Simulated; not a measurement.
## In₃GaN₄: energy along a strain

In₃GaN₄, P3m1, a = 3.491 Å, c = 11.366 Å. The structure is a Materials Project entry; whether it is the stable form wasn't checked. The program: PBE, PAW, 420 eV, Γ-centred 12×12×4 mesh on 8 atoms, Gaussian smearing 0.15 eV; no spin polarisation. Cell vectors (Å): 3.491 0.000 0.000; -1.745 3.023 0.000; 0.000 0.000 11.366. The cell is strained by x per cent times the pattern (0 1 0 0 0 0) in the order xx yy zz yz xz xy (engineering shears), with fractional coordinates held. y is the free energy over the start, V0 = 14.991 Å³/atom.

```
x (%) y (meV/atom)
-4.00             ?
-3.00         12.05
-2.00          5.21
-1.00          1.26
 0.00          0.00
 1.00          1.20
 2.00          4.70
 3.00         10.29
 4.00         17.81
```

Q: Fit y = c2 x² + c3 x³ to the other rows, get the stiffness along the pattern, and predict the missing energy.

A: Least squares on the rows shown. y = 1.2413 x² − 0.032183 x³. The clamped-ion stiffness p·C·p = 2 × 12.41 eV × 160.2 / 14.991 Å³ = 265 GPa, which is C22 in these axes. At x = -4.00 the fit asked for gives 21.92 meV/atom. The run gave 22.03 meV/atom, so the fit is 0.11 meV/atom too low, a small miss on the scale of the series.

Cost: 9 runs of about 11 core-minutes in all, on Intel Xeon Platinum 8259CL (Skylake/Cascade Lake) (shared hosts).